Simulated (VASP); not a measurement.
# MgO2 (Pa-3) in VASP: notebook

Aim: see how the results for MgO2 move with the level of theory and the settings. Levels: PBE+D3, PBE+D3(BJ). Tasks: relaxation of cell and atoms.

Program: VASP 6.6.1. These are calculated values, not measurements. Logs are shortened: lines on timing, memory, paths and dates and some standing lists are left out, and cuts for length are marked.

## 1. Starting point

It takes space group Pa-3 (No. 205, cubic). Conventional cell: a = 4.829 Å, b = 4.829 Å, c = 4.829 Å, α = 90.00°, β = 90.00°, γ = 90.00°. Around Mg (site symmetry -3) lie 6 O at 2.07 Å. Around O (site symmetry 3) lie 1 O at 1.50 Å.

The cell is a database's computed one.

## 2. Relaxation of cell and atoms, PBE+D3

The input, INCAR:

```
  ALGO = Normal
  EDIFF = 1E-7
  EDIFFG = -0.005
  ENCUT = 600
  GGA = PE
  IBRION = 2
  ISIF = 3
  ISMEAR = -1
  IVDW = 11
  LASPH = T
  LCHARG = F
  LREAL = F
  LWAVE = F
  NELM = 60
  NSW = 40
  PREC = Accurate
  SIGMA = 0.05
```

The input, KPOINTS:

```
k-points
0
Gamma
  6 6 6
```

The input, POSCAR:

```
MgO2
1.0
    4.8286124700      0.0000000000      0.0000000000
    0.0000000000      4.8286124700      0.0000000000
    0.0000000000      0.0000000000      4.8286124700
Mg O
4 8
Direct
    0.0000000000      0.0000000000      0.0000000000
    0.5000000000      0.0000000000      0.5000000000
    0.5000000000      0.5000000000      0.0000000000
    0.0000000000      0.5000000000      0.5000000000
    0.5894244400      0.9105755600      0.0894244400
    0.9105755600      0.0894244400      0.5894244400
    0.0894244400      0.5894244400      0.9105755600
    0.4105755600      0.4105755600      0.4105755600
    0.5894244400      0.5894244400      0.5894244400
    0.9105755600      0.4105755600      0.0894244400
    0.0894244400      0.9105755600      0.4105755600
    0.4105755600      0.0894244400      0.9105755600
```

Potentials or basis: VASP PAW PBE potentials, release 64 (Mg, O).

On the command line:

```
$ cat potpaw_PBE.64/Mg/POTCAR potpaw_PBE.64/O/POTCAR > POTCAR
$ mpirun -np 1 vasp_std > vasp.out
```

OUTCAR:

```text
EDIFF = 1E-7
   EDIFFG = -0.005
   ENCUT = 600
   GGA = PE
   IBRION = 2
   ISIF = 3
   ISMEAR = -1
   IVDW = 11
   LASPH = T
   LREAL = F
   NELM = 60
   NSW = 40
   PREC = Accurate
 IVDW          = 11

 ion  position               nearest neighbor table
   1  0.000  0.000  0.000-   5 2.07   6 2.07   7 2.07  10 2.07  11 2.07  12 2.07   2 3.41   3 3.41
                             4 3.41   2 3.41   4 3.41   3 3.41   4 3.41   4 3.41   2 3.41   3 3.41
   2  0.500  0.000  0.500-   5 2.07   6 2.07   8 2.07   9 2.07  11 2.07  12 2.07   1 3.41   3 3.41
                             4 3.41   1 3.41   3 3.41   3 3.41   4 3.41   3 3.41   1 3.41   4 3.41
   3  0.500  0.500  0.000-   5 2.07   7 2.07   8 2.07   9 2.07  10 2.07  12 2.07   1 3.41   2 3.41
                             4 3.41   2 3.41   4 3.41   1 3.41   2 3.41   2 3.41   1 3.41   4 3.41
   4  0.000  0.500  0.500-   6 2.07   7 2.07   8 2.07   9 2.07  10 2.07  11 2.07   1 3.41   2 3.41
                             3 3.41   1 3.41   3 3.41   1 3.41   2 3.41   1 3.41   2 3.41   3 3.41
   5  0.589  0.911  0.089-  12 1.50   2 2.07   3 2.07   1 2.07
   6  0.911  0.089  0.589-  11 1.50   2 2.07   4 2.07   1 2.07
   7  0.089  0.589  0.911-  10 1.50   3 2.07   4 2.07   1 2.07
   8  0.411  0.411  0.411-   9 1.50   3 2.07   4 2.07   2 2.07
   9  0.589  0.589  0.589-   8 1.50   3 2.07   4 2.07   2 2.07
  10  0.911  0.411  0.089-   7 1.50   3 2.07   4 2.07   1 2.07
  11  0.089  0.911  0.411-   6 1.50   2 2.07   4 2.07   1 2.07
  12  0.411  0.089  0.911-   5 1.50   2 2.07   3 2.07   1 2.07

  LATTYP: Found a simple cubic cell.
 ALAT       =     4.8286124700

  Lattice vectors:

 A1 = (   4.8286124700,   0.0000000000,   0.0000000000)
 A2 = (   0.0000000000,   4.8286124700,   0.0000000000)
 A3 = (   0.0000000000,   0.0000000000,   4.8286124700)

Analysis of symmetry for initial positions (statically):
=====================================================================
 Subroutine PRICEL returns:
 Original cell was already a primitive cell.

 Routine SETGRP: Setting up the symmetry group for a
 simple cubic supercell.

 Subroutine GETGRP returns: Found 24 space group operations
 (whereof  6 operations were pure point group operations)
 out of a pool of 48 trial point group operations.

The static configuration has the point symmetry S_6 .
 The point group associated with its full space group is T_h .

Analysis of symmetry for dynamics (positions and initial velocities):
=====================================================================
 Subroutine PRICEL returns:
 Original cell was already a primitive cell.

 Routine SETGRP: Setting up the symmetry group for a
 simple cubic supercell.

 Subroutine GETGRP returns: Found 24 space group operations
 (whereof  6 operations were pure point group operations)
 out of a pool of 48 trial point group operations.

The dynamic configuration has the point symmetry S_6 .
 The point group associated with its full space group is T_h .

 Subroutine INISYM returns: Found 24 space group operations
 (whereof  6 operations are pure point group operations),
 and found     1 'primitive' translations

----------------------------------------------------------------------------------------

                                     Primitive cell

  volume of cell :     112.5815

  direct lattice vectors                    reciprocal lattice vectors
     4.828612470  0.000000000  0.000000000     0.207098831  0.000000000  0.000000000
     0.000000000  4.828612470  0.000000000     0.000000000  0.207098831  0.000000000
     0.000000000  0.000000000  4.828612470     0.000000000  0.000000000  0.207098831

  length of vectors
     4.828612470  4.828612470  4.828612470     0.207098831  0.207098831  0.207098831

  position of ions in fractional coordinates (direct lattice)
     0.000000000  0.000000000  0.000000000
     0.500000000  0.000000000  0.500000000
     0.500000000  0.500000000  0.000000000
     0.000000000  0.500000000  0.500000000
     0.589424440  0.910575560  0.089424440
     0.910575560  0.089424440  0.589424440
     0.089424440  0.589424440  0.910575560
     0.410575560  0.410575560  0.410575560
     0.589424440  0.589424440  0.589424440
     0.910575560  0.410575560  0.089424440
     0.089424440  0.910575560  0.410575560
     0.410575560  0.089424440  0.910575560

  ion indices of the primitive-cell ions
   primitive index   ion index
                 1           1
                 2           2
                 3           3
                 4           4
                 5           5
                 6           6
                 7           7
                 8           8
                 9           9
                10          10
                11          11
                12          12

----------------------------------------------------------------------------------------

 KPOINTS: k-points

Automatic generation of k-mesh.
 Grid dimensions read from file:
 generate k-points for:    6    6    6

 Generating k-lattice:

  Cartesian coordinates                     Fractional coordinates (reciprocal lattice)
     0.034516472  0.000000000  0.000000000     0.166666667  0.000000000  0.000000000
     0.000000000  0.034516472  0.000000000     0.000000000  0.166666667  0.000000000
     0.000000000  0.000000000  0.034516472     0.000000000  0.000000000  0.166666667

  Length of vectors
     0.034516472  0.034516472  0.034516472

  Shift w.r.t. Gamma in fractional coordinates (k-lattice)
     0.000000000  0.000000000  0.000000000

 Subroutine IBZKPT returns following result:
 ===========================================

 Found     24 irreducible k-points:

 Following reciprocal coordinates:
            Coordinates               Weight
  0.000000  0.000000  0.000000      1.000000
  0.166667  0.000000  0.000000      6.000000
  0.333333  0.000000  0.000000      6.000000
  0.500000  0.000000  0.000000      3.000000
  0.166667  0.166667  0.000000     12.000000
  0.333333  0.166667  0.000000     12.000000
[... 16 lines left out ...]
  0.500000  0.500000  0.333333      6.000000
  0.500000  0.500000  0.500000      1.000000
   k-points           NKPTS =     24   k-points in BZ     NKDIM =     24   number of bands    NBANDS=     35
   number of dos      NEDOS =    301   number of ions     NIONS =     12
   total plane-waves  NPLWV =  64000
   dimension x,y,z NGX =    40 NGY =   40 NGZ =   40
   dimension x,y,z NGXF=    80 NGYF=   80 NGZF=   80
   ions per type =               4   8
   NGX,Y,Z   is equivalent  to a cutoff of  13.77, 13.77, 13.77 a.u.
   NGXF,Y,Z  is equivalent  to a cutoff of  27.54, 27.54, 27.54 a.u.
 SYSTEM =  unknown system
   PREC   = accura    normal or accurate (medium, high low for compatibility)
   ISTART =      0    job   : 0-new  1-cont  2-samecut
   ICHARG =      2    charge: 1-file 2-atom 10-const
   ISPIN  =      1    spin polarized calculation?
   LNONCOLLINEAR =      F non collinear calculations
   LSORBIT =      F    spin-orbit coupling
   LASPH  =      T    aspherical Exc in radial PAW
   ENCUT  =  600.0 eV  44.10 Ry    6.64 a.u.   9.64  9.64  9.64*2*pi/ulx,y,z
   NELM   =     60;   NELMIN=  2; NELMDL= -5     # of ELM steps
   EDIFF  = 0.1E-06   stopping-criterion for ELM
   LREAL  =      F    real-space projection
   EDIFFG = -.5E-02   stopping-criterion for IOM
   NSW    =     40    number of steps for IOM
   IBRION =      2    ionic relax: 0-MD 1-quasi-New 2-CG
   NFREE  =      1    steps in history (QN), initial steepest desc. (CG)
   ISIF   =      3    stress and relaxation
   ISYM   =      2    0-nonsym 1-usesym 2-fastsym
   POTIM  = 0.5000    time-step for ionic-motion
   TEBEG  =    0.0;   TEEND  =   0.0 temperature during run
   PSTRESS=    0.0 pullay stress
   NELECT =      56.0000    total number of electrons
   NUPDOWN=      -1.0000    fix difference up-down
   EMIN   =  10.00;   EMAX   =-10.00  energy-range for DOS
   EFERMI =   0.00;   METHOD = LEGACY
   ISMEAR =    -1;   SIGMA  =   0.05  broadening in eV -4-tet -1-fermi 0-gaus
   EFERMI_NEDOS =   21; number of points for ismear=-14 and -15
   IALGO  =     38    algorithm
   IMIX   =      4    mixing-type and parameters
     AMIX     =   0.40;   BMIX     =  1.00
     AMIX_MAG =   1.60;   BMIX_MAG =  1.00
  volume/ion in A,a.u.               =       9.38        63.31
  Fermi-wavevector in a.u.,A,eV,Ry     =   1.297125  2.451211 22.892254  1.682533
  Thomas-Fermi vector in A             =   2.428537
   LORBIT       =      0    0 simple, 1 ext, 2 COOP (PROOUT), +10 PAW based schemes
   GGA     = PE    functional components
   LHFCALC =     F    Hartree Fock is set to
   AEXX    =    0.0000 exact exchange contribution
   IVDW    =    11    specifies the selected vdW correction
   LEPSILON=     F    determine dielectric tensor
   LRPA    =     F    only Hartree local field effects (RPA)
 conjugate gradient relaxation of ions
 non-spin polarized calculation
  energy-cutoff  :      600.00
  volume of cell :      112.58
 maximum number of plane-waves:      3840
 NGX is ok and might be reduce to    40
   NGX = 19   NGY = 19   NGZ = 19

--------------------------------------- Ionic step        1  -------------------------------------------

 number of electron      55.9999988 magnetization

 Free energy of the ion-electron system (eV)
  ---------------------------------------------------
  ext. energy  EPLUGINS =         0.00000000
  ---------------------------------------------------
  free energy    TOTEN  =       -66.22925139 eV

  energy without entropy =      -66.22925139  energy(sigma->0) =      -66.22925139

------------------------ aborting loop because EDIFF is reached ----------------------------------------

 Edisp (eV)   -1.70463

 E8    (eV) :    -0.8684

  FORCE on cell =-STRESS in cart. coord.  units (eV):
  Direction    XX          YY          ZZ          XY          YZ          ZX
  --------------------------------------------------------------------------------------
  -------------------------------------------------------------------------------------
  Total       2.22215     2.22215     2.22215    -0.00000     0.00000     0.00000
  in kB      31.62408    31.62408    31.62408    -0.00000     0.00000     0.00000
  external pressure =       31.62 kB  Pullay stress =        0.00 kB
[... 181 lines left out ...]
  energy  without entropy=      -67.9568390044  energy(sigma->0) =      -67.95683900

--------------------------------------- Ionic step        5  -------------------------------------------

 number of electron      55.9999966 magnetization

 Free energy of the ion-electron system (eV)
  ---------------------------------------------------
  ext. energy  EPLUGINS =         0.00000000
  ---------------------------------------------------
  free energy    TOTEN  =       -66.28189736 eV

  energy without entropy =      -66.28189736  energy(sigma->0) =      -66.28189736

 E-fermi :   3.9055     XC(G=0): -10.6765

 val. band max:        2.7697643717   @ k =   0.0000   0.0000   0.0000
 cond. band min:       6.6193744188   @ k =   0.3333   0.1667   0.1667
 fundamental gap:      3.8496100471
 Fermi energy:         3.9054999664

 k-point     1 :       0.0000    0.0000    0.0000
  band No.  band energies     occupation
      1     -18.2031      2.00000
      2     -17.4306      2.00000
      3     -17.4306      2.00000
      4     -17.4306      2.00000
      5     -11.9572      2.00000
      6     -11.9572      2.00000
[... 944 lines left out ...]
  FREE ENERGIE OF THE ION-ELECTRON SYSTEM (eV)
  ---------------------------------------------------
  free  energy   TOTEN  =       -67.9579305409 eV

  energy  without entropy=      -67.9579305408  energy(sigma->0) =      -67.95793054

 reached required accuracy - stopping structural energy minimisation
```

Run time: 3.4 min. Hardware: 1 thread of Intel Xeon 6975P-C (Granite Rapids), shared host; peak memory 0.3 GiB.

Results:

```yaml
Free_energy: -67.9579 eV
Relaxed_volume: 9.59 Å³/atom
Relaxed_cell: a = 4.864 Å, b = 4.864 Å, c = 4.864 Å, α = 90.00°, β = 90.00°, γ = 90.00°
Space_group_after_relaxing_to_0.05_Å: Pa-3 (No. 205)
Energy_gained_by_relaxing: 2.0 meV/atom
Ionic_steps: 5
Pressure_after_relaxing: 0.0 GPa
Band_gap_on_the_k_mesh: 3.85 eV, indirect (least direct gap 3.97 eV)
Dispersion_energy_per_atom: -0.140 eV
```

The path:
| step | energy change (eV) | largest force (eV/Å) | pressure (GPa) | volume (Å³) |
| --- | --- | --- | --- | --- |
| 1 | 0.0000 | 0.0813 | 3.16 | 112.58 |
| 2 | -0.0168 | 0.2603 | -0.98 | 115.63 |
| 3 | -0.0211 | 0.1582 | 0.26 | 114.67 |
| 4 | -0.0230 | 0.0979 | -0.14 | 115.37 |
| 5 | -0.0240 | 0.0001 | 0.01 | 115.11 |

Final structure:
```xyz
12
Lattice="4.8645 0.0000 0.0000 0.0000 4.8645 0.0000 0.0000 0.0000 4.8645" Properties=species:S:1:pos:R:3 pbc="T T T"
Mg    0.0000    0.0000    0.0000
Mg    2.4322    0.0000    2.4322
Mg    2.4322    2.4322    0.0000
Mg    4.8645    2.4322    2.4322
O     2.8664    4.4302    0.4342
O     4.4302    0.4342    2.8664
O     0.4342    2.8664    4.4302
O     1.9980    1.9980    1.9980
O     2.8664    2.8664    2.8664
O     4.4302    1.9980    0.4342
O     0.4342    4.4302    1.9980
O     1.9980    0.4342    4.4302
```

## 3. Relaxation of cell and atoms, PBE+D3(BJ)

The input, INCAR:

```
ALGO = Normal
EDIFF = 1E-6
EDIFFG = -0.01
ENCUT = 600
GGA = PE
IBRION = 2
ISIF = 3
ISMEAR = -1
IVDW = 12
LASPH = True
LCHARG = False
LREAL = False
LWAVE = False
NELM = 100
NSW = 40
PREC = Accurate
SIGMA = 0.05
```

KPOINTS is that of step 2.

POSCAR is that of step 2.

Potentials or basis: VASP PAW PBE potentials, release 64 (Mg, O).

On the command line:

```
$ cat potpaw_PBE.64/Mg/POTCAR potpaw_PBE.64/O/POTCAR > POTCAR
$ mpirun -np 1 vasp_std > vasp.out
```

Wall time 3.3 min (1 thread of Intel Xeon 6975P-C (Granite Rapids), shared host); peak memory 0.31 GiB.

The run converged. Its results:

| Property | Result |
| --- | --- |
| Free energy | -68.6180 eV |
| Relaxed volume | 9.49 Å³/atom |
| Relaxed cell | a = 4.847 Å, b = 4.847 Å, c = 4.847 Å, α = 90.00°, β = 90.00°, γ = 90.00° |
| Space group after relaxing (to 0.05 Å) | Pa-3 (No. 205) |
| Energy gained by relaxing | 0.6 meV/atom |
| Ionic steps | 5 |
| Pressure after relaxing | 0.0 GPa |
| Band gap on the k mesh | 3.89 eV, indirect (least direct gap 4.01 eV) |
| Dispersion energy per atom | -0.196 eV |

Forces on the atoms (eV/Å):
```
Mg   0.000  0.000  0.000
Mg   0.000  0.000  0.000
Mg   0.000  0.000  0.000
Mg   0.000  0.000  0.000
O   -0.002  0.002 -0.002
O    0.002 -0.002 -0.002
O   -0.002 -0.002  0.002
O    0.002  0.002  0.002
O   -0.002 -0.002 -0.002
O    0.002  0.002 -0.002
O   -0.002  0.002  0.002
O    0.002 -0.002  0.002
```

Step by step:
```csv
step,energy change (eV),largest force (eV/Å),pressure (GPa),volume (Å³)
1,0.0000,0.0759,1.68,112.58
2,-0.0033,0.1824,-0.68,114.19
3,-0.0057,0.0834,0.27,113.55
4,-0.0064,0.0378,-0.14,114.01
5,-0.0067,0.0028,0.00,113.86
```

Final structure:
```
Mg O
1.0
     4.84684    0.00000    0.00000
     0.00000    4.84684    0.00000
     0.00000    0.00000    4.84684
Mg O
4 8
Direct
  0.00000 0.00000 0.00000
  0.50000 0.00000 0.50000
  0.50000 0.50000 0.00000
  0.00000 0.50000 0.50000
  0.58943 0.91057 0.08943
  0.91057 0.08943 0.58943
  0.08943 0.58943 0.91057
  0.41057 0.41057 0.41057
  0.58943 0.58943 0.58943
  0.91057 0.41057 0.08943
  0.08943 0.91057 0.41057
  0.41057 0.08943 0.91057
```

Levels at points of the mesh, in eV from the valence-band top:
```tsv
k point	band 24	band 25	band 26	band 27	band 28	band 29	band 30	band 31	band 32	band 33
(0.00, 0.00, 0.00)	-0.48	-0.48	-0.48	0.00	0.00	4.50	4.50	4.50	4.50	6.48
(0.50, 0.00, 0.00)	-0.86	-0.70	-0.70	-0.12	-0.12	3.95	3.95	4.37	4.37	8.77
(0.50, 0.50, 0.00)	-0.67	-0.48	-0.48	-0.48	-0.48	4.15	4.15	4.15	4.15	9.56
(0.50, 0.50, 0.50)	-0.72	-0.56	-0.56	-0.56	-0.56	4.44	4.44	4.44	4.44	9.48
```

A k mesh can miss the band edges. As with any semilocal functional, this PBE gap is likely too small.
